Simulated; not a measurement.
**Ca4Sb2O: the cell at several levels of theory**

Aim: relax the known phase of Ca4Sb2O (I4/mmm) with 7 atoms a cell with PBE and r2SCAN and see how far the functionals disagree on the cell.

The runs shown are made with an electronic-structure code. PAW datasets, plane waves, zero pressure.

**1. Starting point**

It is tetragonal, I4/mmm (No. 139); conventional cell a = 4.677 Å, c = 16.342 Å, 25.53 Å³ an atom. Near Ca stand 2 O at 2.34 Å and 4 Sb at 3.26 Å; near Ca stand 1 O at 2.73 Å and 5 Sb at 3.18–3.34 Å; near Sb stand 9 Ca at 3.18–3.34 Å; near O stand 6 Ca at 2.34–2.73 Å.

As a file:

```xyz
7
Lattice="-2.3385 2.3385 8.1710 2.3385 -2.3385 8.1710 2.3385 2.3385 -8.1710" Properties=species:S:1:pos:R:3 pbc="T T T"
Ca    0.0000    2.3385    0.0000
Ca    2.3385    0.0000    0.0000
Ca    0.0000    0.0000    5.4452
Ca    0.0000    0.0000   10.8968
Sb    0.0000    0.0000    2.2666
Sb    0.0000    0.0000   14.0754
O     0.0000    0.0000    8.1710
```

**2. Relaxing with PBE**

Contents of input.yaml:

```yaml
crystal:
  lattice:
    - [-2.3385, 2.3385, 8.171]
    - [2.3385, -2.3385, 8.171]
    - [2.3385, 2.3385, -8.171]
  atoms:
    - { symbol: Ca, position: [0.5, 0.0, 0.5] }
    - { symbol: Ca, position: [0.0, 0.5, 0.5] }
    - { symbol: Ca, position: [0.3332, 0.3332, 0.0] }
    - { symbol: Ca, position: [0.6668, 0.6668, 0.0] }
    - { symbol: Sb, position: [0.1387, 0.1387, 0.0] }
    - { symbol: Sb, position: [0.8613, 0.8613, 0.0] }
    - { symbol: O, position: [0.5, 0.5, 0.0] }
kpoints:
  mp_grid: { grid: [8, 8, 8] }
hamiltonian:
  xc: pbe
scf:
  occupations: { method: fermi_dirac, width: 0.02 }
relax:
  f_tol: 0.005
  cell: {}
```

Run with:

```sh
$ dft run input.yaml --threads 2 --pin off --max-ram 29491MiB --backend cpu --events-out ev --progress --plain --runs-dir out
```

Output:

```text
basis.fft_grid_basis auto: the FFT boxes are laid along the combinations [[1, 0, 1], [0, 1, 1], [0, 0, 1]] of the cell's own vectors, 4.677, 4.677 and 8.815 Å long. The dense box has 32×32×60 points. Along the cell's own vectors, as sized, it would have 60×60×60, 3.52 times as many. Of the 16 symmetry operations that the crystal satisfies within crystal.symmetry.tolerance (time reversal apart; of a slab, those that keep its plane) the dense box along the cell's own vectors carries 16, and the one as laid loses 12 of those. basis.fft_grid_basis: typed keeps the cell's own vectors: state it where this run's energies or levels are differenced outside the engine with another run's, or held beside a run that keeps those vectors.
Engine: dft, x86_64-unknown-linux-gnu
Pseudopotentials: kind: paw
Pseudopotential: Ca, paw, valence charge 10, recommended cutoff 420 eV (normal), Ca.paw
Pseudopotential: Sb, paw, valence charge 15, recommended cutoff 420 eV (normal), Sb.paw
Pseudopotential: O, paw, valence charge 6, recommended cutoff 420 eV (normal), O.paw
Functional definition: PBE
  parameter kappa = 0.804
  parameter beta = 0.06672455060314922
  exchange = pbe_x(kappa = kappa, mu = beta*pi^2/3)
  correlation = pbe_c(beta = beta)
Crystal: 7 atoms, lattice volume = 178.735 Å³
Basis set: ecut = 420 eV, 3507 PW (Γ), FFT grids on a1+a3, a2+a3, a3, exchange–correlation on 64×64×120 points (8 copies of the dense FFT grid, shifted against one another)
Bands: 46, of which v1, the nominal top of the filled ones, is band 38 counted from 1 (37 counted from 0)
Symmetry: 16 space group operations
Space group: I4/mmm (ITA 139), of the structure as read, at distance tolerance 5.6e-5 Å
k-points: 59 of 512
Non-local potential: Ca, projectors of the file, l = 0: 3, l = 1: 2, l = 2: 2
Non-local potential: Sb, projectors of the file, l = 0: 2, l = 1: 2, l = 2: 2, l = 3: 2
Non-local potential: O, projectors of the file, l = 0: 2, l = 1: 2, l = 2: 1
PAW form: soft (Blöchl's): semilocal exchange-correlation on the pseudo side does not see the compensation charge
PAW one-centre angular grid: Ca, 110 points (default); XC on 64 Gauss nodes
PAW one-centre angular grid: Sb, 590 points (default); XC on 64 Gauss nodes
PAW one-centre angular grid: O, 110 points (default); XC on 64 Gauss nodes
Initial density: superposition of atomic densities (neutral atoms: chi_scale 0, normalization atom), corrected by the library's trained network
Initial wavefunctions: pseudopotential atomic-orbital guess
Functional: x = pbe(κ = 0.804, μ = 0.2195149727645171), c = pbe(β = 0.06672455060314922)
SCF iter   1: F=—  HF=-20812.815856 eV  |F-HF|=—  |Δ(HF+E_count)|=         —  Δρ=1.16e-3  dr2=3.09e-3  ethr=1.77e-3  ⟨swp⟩=12.3  Hψ=14247  notcnv=0  defer=3
preconditioner: auto → Resta (q_TF=auto, 2.366 Å⁻¹)  ε∞=5.7  [insulator: Δε(μ)=0.911 eV  Ē_g=6.030 eV  σ=0.020 eV  W_gap=1.00  n_scr=42 (ndim 8)  ℏωp=13.0 eV  f_vac=0.000  D(μ)=0.00/eV (n_scr^D=0)  ε∞_Penn≈5.7]
SCF iter   2: F=—  HF=-20812.819112 eV  |F-HF|=—  |Δ(HF+E_count)|=   3.26e-3  Δρ=8.81e-4  dr2=2.35e-3  ethr=4.07e-6  ⟨swp⟩=3.2  Hψ=6137  notcnv=0  defer=114
SCF iter   3: F=—  HF=-20812.819162 eV  |F-HF|=—  |Δ(HF+E_count)|=   4.94e-5  Δρ=5.26e-4  dr2=5.87e-4  ethr=3.09e-6  ⟨swp⟩=2.0  Hψ=3297  notcnv=0  defer=114
SCF iter   4: F=—  HF=-20812.819253 eV  |F-HF|=—  |Δ(HF+E_count)|=   9.19e-5  Δρ=3.19e-4  dr2=2.79e-4  ethr=7.72e-7  ⟨swp⟩=2.0  Hψ=3282  notcnv=0  defer=114
SCF iter   5: F=—  HF=-20812.819205 eV  |F-HF|=—  |Δ(HF+E_count)|=   4.89e-5  Δρ=1.50e-4  dr2=7.22e-5  ethr=3.68e-7  ⟨swp⟩=2.0  Hψ=3278  notcnv=0  defer=114
SCF iter   6: F=—  HF=-20812.819212 eV  |F-HF|=—  |Δ(HF+E_count)|=   7.62e-6  Δρ=3.79e-5  dr2=6.91e-6  ethr=9.50e-8  ⟨swp⟩=2.0  Hψ=3240  notcnv=0  defer=114
SCF iter   7: F=—  HF=-20812.819211 eV  |F-HF|=—  |Δ(HF+E_count)|=   8.98e-7  Δρ=6.49e-6  dr2=1.25e-7  ethr=9.09e-9  ⟨swp⟩=2.0  Hψ=3233  notcnv=0  defer=114
SCF iter   8: F=-20812.819211 eV  HF=-20812.819211 eV  |F-HF|=7.49e-9  |Δ(HF+E_count)|=   3.25e-8  Δρ=2.55e-6  dr2=2.07e-8  ethr=1.32e-10  ⟨swp⟩=4.9  Hψ=8281  notcnv=0
SCF 1 converged in 8 iterations: F = -20812.819211 eV  dr2 = 2.07e-8
relax step   1: F+E_penalty+E_count = -20812.81921130 eV  Δ(F+E_penalty+E_count) = +0.000e0 eV  max|allowed force component| = 9.415e-2 eV/Å  Δτ_max = 0.0000 Å  P = +0.679 GPa  Ω = 178.735 Å³  (8 SCF iters, dr2 threshold 1.00e-7 eV, accepted)
Crystal: 7 atoms, lattice volume = 181.877 Å³
Basis set: ecut = 420 eV, 3587 PW (Γ), FFT grids on a1+a3, a2+a3, a3, exchange–correlation on 64×64×120 points (8 copies of the dense FFT grid, shifted against one another)
Initial density: handed on by an earlier stage of this run
Initial wavefunctions: those handed on with the density
iter 1 solved again at ethr=1.85e-5 eV; its pass at ethr=3.10e-3 eV (dr2=1.40e-2 eV) is discarded
SCF iter   1: F=—  HF=-20812.824900 eV  |F-HF|=—  |Δ(HF+E_count)|=         —  Δρ=1.93e-3  dr2=1.28e-2  ethr=1.85e-5  ⟨swp⟩=3.0  Hψ=14901  notcnv=0
preconditioner: auto → Resta (q_TF=auto, 2.359 Å⁻¹)  ε∞=5.6  [insulator: Δε(μ)=0.932 eV  Ē_g=6.017 eV  σ=0.020 eV  W_gap=1.00  n_scr=42 (ndim 8)  ℏωp=12.9 eV  f_vac=0.002  D(μ)=0.00/eV (n_scr^D=0)  ε∞_Penn≈5.6]
SCF iter   2: F=—  HF=-20812.822064 eV  |F-HF|=—  |Δ(HF+E_count)|=   2.84e-3  Δρ=9.82e-4  dr2=2.16e-3  ethr=1.68e-5  ⟨swp⟩=2.3  Hψ=4564  notcnv=0
SCF iter   3: F=—  HF=-20812.821557 eV  |F-HF|=—  |Δ(HF+E_count)|=   5.07e-4  Δρ=5.06e-4  dr2=5.23e-4  ethr=2.84e-6  ⟨swp⟩=2.0  Hψ=4133  notcnv=0
SCF iter   4: F=—  HF=-20812.821450 eV  |F-HF|=—  |Δ(HF+E_count)|=   1.07e-4  Δρ=2.16e-4  dr2=9.42e-5  ethr=6.88e-7  ⟨swp⟩=2.0  Hψ=3340  notcnv=0
SCF iter   5: F=—  HF=-20812.821438 eV  |F-HF|=—  |Δ(HF+E_count)|=   1.18e-5  Δρ=4.67e-5  dr2=6.43e-6  ethr=1.24e-7  ⟨swp⟩=2.0  Hψ=3388  notcnv=0
SCF iter   6: F=-20812.821441 eV  HF=-20812.821440 eV  |F-HF|=2.25e-7  |Δ(HF+E_count)|=   1.87e-6  Δρ=1.30e-5  dr2=3.59e-7  ethr=9.21e-10  ⟨swp⟩=3.3  Hψ=10002  notcnv=0
SCF 2 converged in 6 iterations: F = -20812.821441 eV  dr2 = 3.59e-7
relax step   2: F+E_penalty+E_count = -20812.82144057 eV  Δ(F+E_penalty+E_count) = -2.229e-3 eV  max|allowed force component| = 1.213e-1 eV/Å  Δτ_max = 0.0341 Å  P = -0.285 GPa  Ω = 181.877 Å³  energy of the carried Pulay correction = -1.549e-3 eV  (6 SCF iters, dr2 threshold 7.00e-7 eV, accepted)
Crystal: 7 atoms, lattice volume = 181.064 Å³
Basis set: ecut = 420 eV, 3547 PW (Γ), FFT grids on a1+a3, a2+a3, a3, exchange–correlation on 64×64×120 points (8 copies of the dense FFT grid, shifted against one another)
iter 1 solved again at ethr=1.86e-6 eV; its pass at ethr=3.10e-3 eV (dr2=1.41e-3 eV) is discarded
SCF iter   1: F=—  HF=-20812.826184 eV  |F-HF|=—  |Δ(HF+E_count)|=         —  Δρ=8.40e-4  dr2=1.88e-3  ethr=1.86e-6  ⟨swp⟩=3.0  Hψ=15067  notcnv=0
preconditioner: auto → Resta (q_TF=auto, 2.361 Å⁻¹)  ε∞=5.6  [insulator: Δε(μ)=0.924 eV  Ē_g=6.005 eV  σ=0.020 eV  W_gap=1.00  n_scr=42 (ndim 8)  ℏωp=12.9 eV  f_vac=0.001  D(μ)=0.00/eV (n_scr^D=0)  ε∞_Penn≈5.6]
SCF iter   2: F=—  HF=-20812.825736 eV  |F-HF|=—  |Δ(HF+E_count)|=   4.48e-4  Δρ=4.32e-4  dr2=3.88e-4  ethr=1.86e-6  ⟨swp⟩=2.0  Hψ=4117  notcnv=0
SCF iter   3: F=—  HF=-20812.825638 eV  |F-HF|=—  |Δ(HF+E_count)|=   9.80e-5  Δρ=2.37e-4  dr2=1.11e-4  ethr=5.11e-7  ⟨swp⟩=2.0  Hψ=4064  notcnv=0
SCF iter   4: F=—  HF=-20812.825614 eV  |F-HF|=—  |Δ(HF+E_count)|=   2.37e-5  Δρ=7.68e-5  dr2=1.31e-5  ethr=1.46e-7  ⟨swp⟩=2.0  Hψ=3340  notcnv=0
SCF iter   5: F=—  HF=-20812.825612 eV  |F-HF|=—  |Δ(HF+E_count)|=   2.50e-6  Δρ=1.75e-5  dr2=7.63e-7  ethr=1.73e-8  ⟨swp⟩=2.0  Hψ=3422  notcnv=0
SCF iter   6: F=-20812.825612 eV  HF=-20812.825612 eV  |F-HF|=1.17e-8  |Δ(HF+E_count)|=   1.33e-7  Δρ=4.49e-6  dr2=3.82e-8  ethr=9.21e-10  ⟨swp⟩=4.7  Hψ=8154  notcnv=0
SCF 3 converged in 6 iterations: F = -20812.825612 eV  dr2 = 3.82e-8
relax step   3: F+E_penalty+E_count = -20812.82561212 eV  Δ(F+E_penalty+E_count) = -4.172e-3 eV  max|allowed force component| = 5.069e-3 eV/Å  Δτ_max = 0.0183 Å  P = -0.028 GPa  Ω = 181.064 Å³  energy of the carried Pulay correction = -1.150e-3 eV  (6 SCF iters, dr2 threshold 7.00e-7 eV, accepted)
Crystal: 7 atoms, lattice volume = 180.938 Å³
iter 1 solved again at ethr=6.17e-8 eV; its pass at ethr=3.10e-3 eV (dr2=4.69e-5 eV) is discarded
SCF iter   1: F=—  HF=-20812.825740 eV  |F-HF|=—  |Δ(HF+E_count)|=         —  Δρ=9.72e-5  dr2=5.96e-5  ethr=6.17e-8  ⟨swp⟩=3.0  Hψ=14483  notcnv=0
preconditioner: auto → Resta (q_TF=auto, 2.361 Å⁻¹)  ε∞=5.6  [insulator: Δε(μ)=0.923 eV  Ē_g=6.010 eV  σ=0.020 eV  W_gap=1.00  n_scr=42 (ndim 8)  ℏωp=12.9 eV  f_vac=0.001  D(μ)=0.00/eV (n_scr^D=0)  ε∞_Penn≈5.6]
SCF iter   2: F=—  HF=-20812.825733 eV  |F-HF|=—  |Δ(HF+E_count)|=   7.35e-6  Δρ=4.78e-5  dr2=7.78e-6  ethr=6.17e-8  ⟨swp⟩=2.0  Hψ=3994  notcnv=0
SCF iter   3: F=—  HF=-20812.825730 eV  |F-HF|=—  |Δ(HF+E_count)|=   3.29e-6  Δρ=2.41e-5  dr2=1.08e-6  ethr=1.02e-8  ⟨swp⟩=2.0  Hψ=3367  notcnv=0
SCF iter   4: F=—  HF=-20812.825730 eV  |F-HF|=—  |Δ(HF+E_count)|=   1.10e-7  Δρ=1.21e-5  dr2=2.61e-7  ethr=1.43e-9  ⟨swp⟩=2.0  Hψ=3297  notcnv=0
SCF iter   5: F=—  HF=-20812.825730 eV  |F-HF|=—  |Δ(HF+E_count)|=   1.32e-8  Δρ=2.40e-6  dr2=1.65e-8  ethr=3.44e-10  ⟨swp⟩=2.0  Hψ=3339  notcnv=0
SCF iter   6: F=-20812.825730 eV  HF=-20812.825730 eV  |F-HF|=2.91e-10  |Δ(HF+E_count)|=   3.97e-9  Δρ=6.38e-7  dr2=9.85e-10  ethr=2.13e-11  ⟨swp⟩=4.4  Hψ=8126  notcnv=0
SCF 4 converged in 6 iterations: F = -20812.825730 eV  dr2 = 9.85e-10
relax step   4: F+E_penalty+E_count = -20812.82572955 eV  Δ(F+E_penalty+E_count) = -1.174e-4 eV  max|allowed force component| = 8.931e-4 eV/Å  Δτ_max = 0.0017 Å  P = +0.005 GPa  Ω = 180.938 Å³  energy of the carried Pulay correction = -1.089e-3 eV  (6 SCF iters, dr2 threshold 1.62e-8 eV, accepted)
Initial wavefunctions: pseudopotential atomic-orbital guess (no wavefunctions were taken with the density)
iter 1 solved again at ethr=1.16e-6 eV; its pass at ethr=3.10e-3 eV (dr2=8.78e-4 eV) is discarded
SCF iter   1: F=—  HF=-20812.826867 eV  |F-HF|=—  |Δ(HF+E_count)|=         —  Δρ=4.99e-5  dr2=4.69e-7  ethr=1.16e-6  ⟨swp⟩=3.4  Hψ=20901  notcnv=0
eigensolver tolerance schedule: the retry pair's looser diagonalisation over-reported the residual by 1871.75 of it (diagonalisation noise at 2.31 of the residual, at the tolerance the schedule requests for it); recorded, not acted on — ethr = c·dr2/N_el stays at c = 1.0e-1
preconditioner: auto → Resta (q_TF=auto, 2.361 Å⁻¹)  ε∞=5.6  [insulator: Δε(μ)=0.924 eV  Ē_g=6.011 eV  σ=0.020 eV  W_gap=1.00  n_scr=42 (ndim 8)  ℏωp=12.9 eV  f_vac=0.001  D(μ)=0.00/eV (n_scr^D=0)  ε∞_Penn≈5.6]
SCF iter   2: F=—  HF=-20812.826882 eV  |F-HF|=—  |Δ(HF+E_count)|=   1.56e-5  Δρ=2.47e-5  dr2=1.83e-7  ethr=6.17e-10  ⟨swp⟩=2.9  Hψ=5329  notcnv=0
SCF iter   3: F=—  HF=-20812.826887 eV  |F-HF|=—  |Δ(HF+E_count)|=   4.95e-6  Δρ=1.15e-5  dr2=2.26e-8  ethr=2.41e-10  ⟨swp⟩=2.0  Hψ=3225  notcnv=0
SCF iter   4: F=—  HF=-20812.826888 eV  |F-HF|=—  |Δ(HF+E_count)|=   1.21e-6  Δρ=4.44e-7  dr2=1.82e-10  ethr=2.98e-11  ⟨swp⟩=2.0  Hψ=3613  notcnv=0
SCF iter   5: F=-20812.826888 eV  HF=-20812.826888 eV  |F-HF|=9.46e-11  |Δ(HF+E_count)|=  2.69e-10  Δρ=2.05e-7  dr2=4.83e-11  ethr=1.00e-12  ⟨swp⟩=4.9  Hψ=8914  notcnv=0
SCF 5 converged in 5 iterations: F = -20812.826888 eV  dr2 = 4.83e-11
relax step   5: F+E_penalty+E_count = -20812.82688831 eV  Δ(F+E_penalty+E_count) = -1.159e-3 eV  max|allowed force component| = 8.908e-4 eV/Å  Δτ_max = 0.0000 Å  P = +0.015 GPa  Ω = 180.938 Å³  stress off target by 2.72e-2 GPa  SCF on the basis re-selected at this cell (its energy is not comparable with the rows above)  (5 SCF iters)
basis re-selected at this cell: Δ(F+E_penalty+E_count) = -1.159e-3 eV, ΔP = +0.009 GPa vs the last step (what re-selecting the basis moved, of the pressure what is left beyond the Pulay correction that the steps carried, after the strain that the cell walked since its last selection, with what the two solves' SCF thresholds leave and, on support functions, any second-order correction that the steps lacked; it is no measure of the basis error at this ecutwfc). This SCF's stress stands 2.72e-2 GPa from its target on what of the cell is left free (relax.cell.stress_tol is 5.00e-2 GPa) and its largest allowed force component is 8.91e-4 eV/Å (relax.f_tol is 5.00e-3 eV/Å): within both
SCF converged after 5 iterations
Free energy (F): -20812.826888 eV
Harris-Foulkes:  -20812.826888 eV  (|F-HF|=9.46e-11)
Internal energy: -20812.826888 eV  (E = F + TS)
E sigma→0 (E₀):  -20812.826888 eV
Fermi energy:    8.452942 eV
--- Per-component energies (eV) ---
  E_band       = -897.389656
  E_kinetic    = 1705.528179
  E_local      = -6803.808959  (includes V_loc(G=0)·N_el)
  E_nonlocal   = 1028.864496
  E_hartree    = 2718.942088
  E_xc         = -903.261329
  E_vxc        = -976.479165  (∫ρ·V_xc dr)
  E_paw        = -12745.576176  (= ΣΔE_a)
  E_vpaw       = -1289.380765  (= ΣTr[D̂ρ^β])
  E_aug_tail   = 0.002388  (compensation charges beyond the density's cutoff)
  E_ewald      = -5813.517575
  E_smearing   = -0.000000  (= −TS)
  E_closure    = -0.000000  (closes the sum)
  Σ components = -20812.826888   (vs F -20812.826888, Δ=0.00e0)
--- Forces (eV/Å), atoms counted from 1 ---
  atom   1  Ca     0.00000000     0.00000000     0.00000000
  atom   2  Ca     0.00000000     0.00000000     0.00000000
  atom   3  Ca    -0.00000000     0.00000000     0.00089085
  atom   4  Ca     0.00000000     0.00000000    -0.00089085
  atom   5  Sb     0.00000000     0.00000000     0.00027418
  atom   6  Sb    -0.00000000    -0.00000000    -0.00027418
  atom   7  O      0.00000000     0.00000000     0.00000000
  max |Σ_I F_I| component: 4.34e-19 eV/Å
--- Stress (GPa, compression-positive) ---
        0.027162       0.000000      -0.000000
        0.000000       0.027162       0.000000
        0.000000       0.000000      -0.010026
  P = ⅓ Tr σ = 0.0148 GPa (0.148 kbar)
--- Relaxed structure (4 steps of the walk, 4 accepted, 1 SCFs on fresh bases) ---
  F+E_penalty+E_count = -20812.82688831 eV   max|allowed force component| = 8.908e-4 eV/Å   (the final SCF, on the basis selected at the relaxed cell)
  cell:  # Å, volume = 180.9379 Å³
    - [-2.350614517847842, 2.350614517847842, 8.186661228546171]
    - [2.350614517847842, -2.350614517847842, 8.186661228546171]
    - [2.350614517847842, 2.350614517847842, -8.186661228546171]
  atoms:
    - { symbol: Ca, position: [0.5, -5.876229058700756e-20, 0.5] }
    - { symbol: Ca, position: [-5.876229058700751e-20, 0.5, 0.5] }
    - { symbol: Ca, position: [0.33460700593075343, 0.33460700593075343, 7.973786170335491e-36] }
    - { symbol: Ca, position: [0.6653929940692465, 0.6653929940692465, 8.96189223755286e-37] }
    - { symbol: Sb, position: [0.13948409105887385, 0.13948409105887385, -3.607736105886661e-36] }
    - { symbol: Sb, position: [0.8605159089411262, 0.8605159089411262, -6.5031166749422e-36] }
    - { symbol: O, position: [0.5, 0.5, 1.440796521268113e-35] }
```

Wall time 39 s (2 threads of AMD EPYC 7R13 (Zen 3), shared host); peak memory 0.81 GiB.

The path of the relaxation:

| step | energy change (meV/atom) | largest force (eV/Å) | pressure (GPa) | volume (Å³/atom) |
| --- | --- | --- | --- | --- |
| 1 | 0.0 | 0.0941 | 0.68 | 25.534 |
| 2 | -0.3 | 0.1213 | -0.29 | 25.982 |
| 3 | -0.9 | 0.0051 | -0.03 | 25.866 |
| 4 | -0.9 | 0.0009 | 0.01 | 25.848 |
| 5 | -1.1 | 0.0009 | 0.01 | 25.848 |

Step 5 solves the same cell on a plane-wave basis chosen anew, so the energy can jump there without a move.

The table lists every geometry solved, with passes on a fresh basis, whose energies don't compare exactly with the rows above.

```
                       before   after   change
                a (Å)   4.677   4.701  +0.52 %
                c (Å)  16.342  16.373  +0.19 %
     volume (Å³/atom)  25.534  25.848  +1.23 %
shortest distance (Å)   2.338   2.351  +0.52 %
          space group  I4/mmm  I4/mmm     same
```

(Continued in part 2 of 2.)
